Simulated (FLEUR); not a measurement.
# SnS (Cmcm) in FLEUR: band structure with LDA

Aim: the band structure of SnS with LDA.

All numbers are computed with FLEUR MaX-R8.1 (later development tree); they aren't measurements. Logs are shortened: lines on timing, memory, paths and dates and some standing lists are left out, and cuts for length are marked.

## (1) Starting point

It takes space group Cmcm (No. 63, orthorhombic). Conventional cell: a = 4.148 Å, b = 11.480 Å, c = 4.177 Å, α = 90.00°, β = 90.00°, γ = 90.00°. Sn (site symmetry m2m) has 5 S at 2.63 to 2.96 Å as nearest neighbours. S (site symmetry m2m) has 5 Sn at 2.63 to 2.96 Å as nearest neighbours.

Measurements of this composition are mostly on another form, of space group No. 62.

## (2) Band structure, LDA

inp.xml reads:

```xml
<?xml version="1.0" encoding="UTF-8" standalone="no"?>
<fleurInput fleurInputVersion="0.39">
   <comment>
      SnS                                                                                                 
   </comment>
   <calculationSetup>
      <cutoffs Kmax="4.69" Gmax="14.5" GmaxXC="14.5" numbands="0"/>
      <scfLoop itmax="60" minDistance="0.00001" maxIterBroyd="15" imix="Anderson" alpha="0.05" precondParam="0.0" spinf="2.0" sdNocoIR="T"/>
      <coreElectrons ctail="T" frcor="F" kcrel="0" coretail_lmax="0"/>
      <xcFunctional name="vwn" relativisticCorrections="F"/>
      <magnetism jspins="1"/>
      <soc l_soc="F" theta="0.0" phi="0.0" spav="F"/>
      <expertModes spex="0" secvar="F"/>
      <geometryOptimization l_f="F" forcealpha="1.0" forcemix="BFGS" epsdisp="0.00001" epsforce="0.00001"/>
      <ldaU l_linMix="F" mixParam="0.05" spinf="1.0"/>
   </calculationSetup>
   <cell>
      <bzIntegration valenceElectrons="56.0" mode="hist" fermiSmearingEnergy="0.00183747">
         <kPointListSelection listName="default-1"/>
         <!-- k-points included here -->
         <xi:include xmlns:xi="http://www.w3.org/2001/XInclude" href="kpts.xml"> </xi:include>
      </bzIntegration>
      <!-- symmetry operations included here -->
      <xi:include xmlns:xi="http://www.w3.org/2001/XInclude" href="sym.xml"> </xi:include>
[... 35 lines left out ...]
         <lo type="SCLO" l="0" n="3" eDeriv="2"/>
         <lo type="SCLO" l="1" n="3" eDeriv="2"/>
         <lo type="SCLO" l="2" n="3" eDeriv="2"/>
         <lo type="SCLO" l="3" n="4" eDeriv="2"/>
      </species>
   </atomSpecies>
   <atomGroups>
      <atomGroup species="Tin (Sn)">
         <relPos label="                   1">3.000/25.000 -3.000/25.000 -1.000/4.000</relPos>
         <relPos label="                   2">-3.000/25.000 3.000/25.000 1.000/4.000</relPos>
         <force calculate="T" relaxXYZ="TTT"/>
      </atomGroup>
      <atomGroup species="Sulfur (S)">
         <relPos label="                   3">.3490000000 -.3490000000 -1.000/4.000</relPos>
         <relPos label="                   4">-.3490000000 .3490000000 1.000/4.000</relPos>
         <force calculate="T" relaxXYZ="TTT"/>
      </atomGroup>
   </atomGroups>
   <output dos="F" band="F" slice="F">
      <checks vchk="F" cdinf="F"/>
      <bandDOS minEnergy="-.5*Htr" maxEnergy="0.5*Htr" sigma="0.015" storeEVData="T"/>
      <vacuumDOS vacdos="F" integ="F" star="F" nstars="0" locx1="0.0" locy1="0.0" locx2="0.0" locy2="0.0" nstm="0" tworkf="0.0"/>
      <unfoldingBand unfoldBand="F" supercellX="1" supercellY="1" supercellZ="1"/>
      <plotting iplot="0" polar="F">
         <plot TwoD="T" vec1="  1.0  0.0  0.0" vec2="  0.0  1.0  0.0" vec3="  0.0  0.0  1.0" zero="  0.0  0.0  0.0" file="plot"/>
      </plotting>
      <chargeDensitySlicing numkpt="0" minEigenval="0.0" maxEigenval="0.0" nnne="0" pallst="F"/>
      <specialOutput eonly="F"/>
      <moessbauerParams electricFieldGradient="T" isomerShift="T" coreHyperfine="T" valenceHyperfine="T"/>
      <magneticCircularDichroism mcd="F" energyLo="-10.0" energyUp="0.0"/>
   </output>
  <!-- We include the file relax.xml here to enable relaxations (see documentation) -->
  <xi:include xmlns:xi="http://www.w3.org/2001/XInclude" href="relax.xml"> <xi:fallback/> </xi:include>
</fleurInput>
```

crystal.txt reads:

```
SnS
&input cartesian=F /
2.0740000000  -5.7400000000  0.0000000000
2.0740000000  5.7400000000  0.0000000000
0.0000000000  0.0000000000  4.1770000000
1.8897261246
1.0 1.0 1.0

4
50 0.1200000000  0.8800000000  0.7500000000
50 0.8800000000  0.1200000000  0.2500000000
16 0.3490000000  0.6510000000  0.7500000000
16 0.6510000000  0.3490000000  0.2500000000

&kpt div1=7 div2=7 div3=7 gamma=T /
```

inp.xml (bands) reads:

```
<?xml version="1.0" encoding="UTF-8" standalone="no"?>
<fleurInput fleurInputVersion="0.39">
   <comment>
      SnS                                                                                                 
   </comment>
   <calculationSetup>
      <cutoffs Kmax="4.69" Gmax="14.5" GmaxXC="14.5" numbands="0"/>
      <scfLoop itmax="60" minDistance="0.00001" maxIterBroyd="15" imix="Anderson" alpha="0.05" precondParam="0.0" spinf="2.0" sdNocoIR="T"/>
      <coreElectrons ctail="T" frcor="F" kcrel="0" coretail_lmax="0"/>
      <xcFunctional name="vwn" relativisticCorrections="F"/>
      <magnetism jspins="1"/>
      <soc l_soc="F" theta="0.0" phi="0.0" spav="F"/>
      <expertModes spex="0" secvar="F"/>
      <geometryOptimization l_f="F" forcealpha="1.0" forcemix="BFGS" epsdisp="0.00001" epsforce="0.00001"/>
      <ldaU l_linMix="F" mixParam="0.05" spinf="1.0"/>
   </calculationSetup>
   <cell>
      <bzIntegration valenceElectrons="56.0" mode="hist" fermiSmearingEnergy="0.00183747">
         <kPointListSelection listName="path-1"/>
         <!-- k-points included here -->
         <xi:include xmlns:xi="http://www.w3.org/2001/XInclude" href="kpts.xml"> </xi:include>
      </bzIntegration>
      <!-- symmetry operations included here -->
      <xi:include xmlns:xi="http://www.w3.org/2001/XInclude" href="sym.xml"> </xi:include>
[... 35 lines left out ...]
         <lo type="SCLO" l="0" n="3" eDeriv="2"/>
         <lo type="SCLO" l="1" n="3" eDeriv="2"/>
         <lo type="SCLO" l="2" n="3" eDeriv="2"/>
         <lo type="SCLO" l="3" n="4" eDeriv="2"/>
      </species>
   </atomSpecies>
   <atomGroups>
      <atomGroup species="Tin (Sn)">
         <relPos label="                   1">3.000/25.000 -3.000/25.000 -1.000/4.000</relPos>
         <relPos label="                   2">-3.000/25.000 3.000/25.000 1.000/4.000</relPos>
         <force calculate="T" relaxXYZ="TTT"/>
      </atomGroup>
      <atomGroup species="Sulfur (S)">
         <relPos label="                   3">.3490000000 -.3490000000 -1.000/4.000</relPos>
         <relPos label="                   4">-.3490000000 .3490000000 1.000/4.000</relPos>
         <force calculate="T" relaxXYZ="TTT"/>
      </atomGroup>
   </atomGroups>
   <output dos="F" band="T" slice="F">
      <checks vchk="F" cdinf="F"/>
      <bandDOS minEnergy="-.5*Htr" maxEnergy="0.5*Htr" sigma="0.015" storeEVData="T"/>
      <vacuumDOS vacdos="F" integ="F" star="F" nstars="0" locx1="0.0" locy1="0.0" locx2="0.0" locy2="0.0" nstm="0" tworkf="0.0"/>
      <unfoldingBand unfoldBand="F" supercellX="1" supercellY="1" supercellZ="1"/>
      <plotting iplot="0" polar="F">
         <plot TwoD="T" vec1="  1.0  0.0  0.0" vec2="  0.0  1.0  0.0" vec3="  0.0  0.0  1.0" zero="  0.0  0.0  0.0" file="plot"/>
      </plotting>
      <chargeDensitySlicing numkpt="0" minEigenval="0.0" maxEigenval="0.0" nnne="0" pallst="F"/>
      <specialOutput eonly="F"/>
      <moessbauerParams electricFieldGradient="T" isomerShift="T" coreHyperfine="T" valenceHyperfine="T"/>
      <magneticCircularDichroism mcd="F" energyLo="-10.0" energyUp="0.0"/>
   </output>
  <!-- We include the file relax.xml here to enable relaxations (see documentation) -->
  <xi:include xmlns:xi="http://www.w3.org/2001/XInclude" href="relax.xml"> <xi:fallback/> </xi:include>
</fleurInput>
```

Potentials or basis: all-electron, FLAPW.

Started as:

```sh
$ inpgen -f crystal.txt -profile fastHighL
$ # inp.xml edited to the form shown
$ mpirun -n 4 fleur_MPI -pe_per_kpt 1
$ mpirun -n 4 fleur_MPI -pe_per_kpt 1   # second run, on inp.xml (bands)
```

The log of the run:

```text
Welcome to FLEUR        (www.flapw.de)
      MaX-Release 8.1          (www.max-centre.eu)

 ========== k-point set info ==========
 Selected k-point list: default-1
 k-point list type: mesh
 7 x 7 x 7
 Number of k points: 64

 ------------Calculation Setup---------------------------
 Number of MPI-tasks      :            4
 Number of PE/node        :            4
 Number of OMP-threads    :            1
 Using exactly            1  PE per kpt
 Using exactly            1  PE per kpt
 Using exactly            1  PE per kpt
 k-points in parallel     :            4
 pe's per k-point         :            1
 No of k-point loops      :           16
 Using exactly            1  PE per kpt
 Eigenvalue solver        :       lapack
 Number of basis functions:         1324
 Approximate size of matrices (H+S) per k-point:         0.026 GB
 --------------------------------------------------------
 Iteration:     1   Distance:       7.01840262 me/bohr^3
 Iteration:     2   Distance:       6.14589874 me/bohr^3
 Iteration:     3   Distance:       2.93674458 me/bohr^3
 Iteration:     4   Distance:       2.01911917 me/bohr^3
 Iteration:     5   Distance:       0.81941314 me/bohr^3
 Iteration:     6   Distance:       0.28933907 me/bohr^3
 Iteration:     7   Distance:       0.24627371 me/bohr^3
 Iteration:     8   Distance:       0.06132838 me/bohr^3
 Iteration:     9   Distance:       0.01413277 me/bohr^3
 Iteration:    10   Distance:       0.01120539 me/bohr^3
 Iteration:    11   Distance:       0.00183620 me/bohr^3
 Iteration:    12   Distance:       0.00078075 me/bohr^3
 Iteration:    13   Distance:       0.00056526 me/bohr^3
 Iteration:    14   Distance:       0.00006412 me/bohr^3
 Iteration:    15   Distance:       0.00004718 me/bohr^3
 Iteration:    16   Distance:       0.00004210 me/bohr^3
 Iteration:    17   Distance:       0.00002716 me/bohr^3
 Iteration:    18   Distance:       0.00000833 me/bohr^3

 ********************************************************************
 Run finished successfully
 Stop message:
   all done
 ********************************************************************
```

It took 3.8 min on 4 MPI ranks of Arm Neoverse V2, shared host.

Results:

```yaml
Free_energy: -357657.4213 eV
Band_gap_on_the_k_mesh: 0.81 eV, indirect (least direct gap 0.93 eV)
Band_gap_along_the_path: 0.61 eV, indirect (least direct gap 0.80 eV)
Valence_electrons_inside_the_program's_atomic_spheres: Sn 19.77; S 4.11 (radii Sn 2.51, S 2.09 bohr)
```

Levels at the corners of the path, in eV from the valence-band top:
```tsv
point	band 26	band 27	band 28	band 29	band 30	band 31
Γ	-2.08	-1.59	-0.47	3.87	3.89	4.09
X	-1.65	-1.22	0.00	1.25	1.26	1.96
S	-1.64	-0.72	-0.17	1.44	1.49	1.52
R	-3.59	-1.63	-1.63	2.62	2.62	4.47
A	-2.99	-1.72	-1.72	2.50	2.50	4.73
Z	-1.67	-0.32	-0.32	1.24	1.24	1.99
Γ	-2.08	-1.59	-0.47	3.87	3.89	4.09
Y	-1.90	-1.57	-0.52	0.61	3.37	4.02
X1	-1.65	-1.22	0.00	1.25	1.26	1.96
A1	-2.99	-1.72	-1.72	2.50	2.50	4.73
T	-1.62	-1.00	-1.00	1.86	1.86	2.54
Y	-1.90	-1.57	-0.52	0.61	3.37	4.02
Z	-1.67	-0.32	-0.32	1.24	1.24	1.99
T	-1.62	-1.00	-1.00	1.86	1.86	2.54
```

Core levels (eV from the Fermi level):
| atom | levels |
| --- | --- |
| 1 Sn | 1s1/2 -28956.9, 2s1/2 -4367.2, 2p1/2 -4081.3, 2p3/2 -3851.0, 3s1/2 -838.4, 3p1/2 -722.1, 3p3/2 -680.1, 3d3/2 -473.7, 3d5/2 -465.0 |
| 2 Sn | 1s1/2 -28956.9, 2s1/2 -4367.2, 2p1/2 -4081.3, 2p3/2 -3851.0, 3s1/2 -838.4, 3p1/2 -722.1, 3p3/2 -680.1, 3d3/2 -473.7, 3d5/2 -465.0 |
| 3 S | 1s1/2 -2390.2, 2s1/2 -204.1, 2p1/2 -150.6, 2p3/2 -149.4 |
| 4 S | 1s1/2 -2390.2, 2s1/2 -204.1, 2p1/2 -150.6, 2p3/2 -149.4 |

Caveat: spin-orbit coupling is left out, which moves the levels of the heavy elements; the mesh misses the band edges, which the band path finds closer together; the cell was measured hot, at 905 K.
